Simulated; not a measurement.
Input of a run:

The input input.yaml:

```yaml
crystal:
  lattice:
    - [3.913456, 0.0, 0.0]
    - [0.0, 3.913456, 0.0]
    - [0.0, 0.0, 3.913456]
  atoms:
    - { symbol: La, position: [0.506486, 0.504957, 0.503158] }
    - { symbol: Ga, position: [0.001756, 0.006111, 0.002598] }
    - { symbol: O, position: [0.48973, 0.004274, 0.000529] }
    - { symbol: O, position: [-0.005026, -0.006247, 0.493932] }
    - { symbol: O, position: [0.001053, 0.500693, -0.001381] }
hamiltonian:
  xc: pbe
  pseudopotentials: { kind: paw }
kpoints:
  mp_grid: { grid: [7, 7, 7] }
scf:
  occupations: { method: fermi_dirac, width: 0.05 }
output:
  forces: true
  stress: true
  eigenvalues: true
  write_density: true
  write_potential: true
  elf: true
  volumetric_format: npy
```

Potentials or basis: built-in PAW.

Launch:

```bash
$ dft run input.yaml --threads 2 --pin off --max-ram 5120MiB --backend cpu --events-out ev --progress --plain --runs-dir out
```

(1) Predict the pressure.

(2) Estimate the band gap on the k mesh.

(3) What does it give for the largest force?

Results:

(1) 0.4 GPa.

(2) 3.43 eV, indirect (least direct gap 3.62 eV).

(3) 0.843 eV/Å.

Caveat: odd divisions of the mesh miss points on the zone boundary, where band edges often lie, so the gap on the mesh can be too wide; the pressure holds a Pulay correction of +0.7 GPa for the finite cutoff; spin-orbit coupling is left out, which moves the levels of the heavy elements.

Run time: the PBE single point behind this (5 atoms in its input) took 21 s on 2 threads of Arm Neoverse V1, with a peak memory of 0.55 GiB. The host was shared, and the program was a development build.
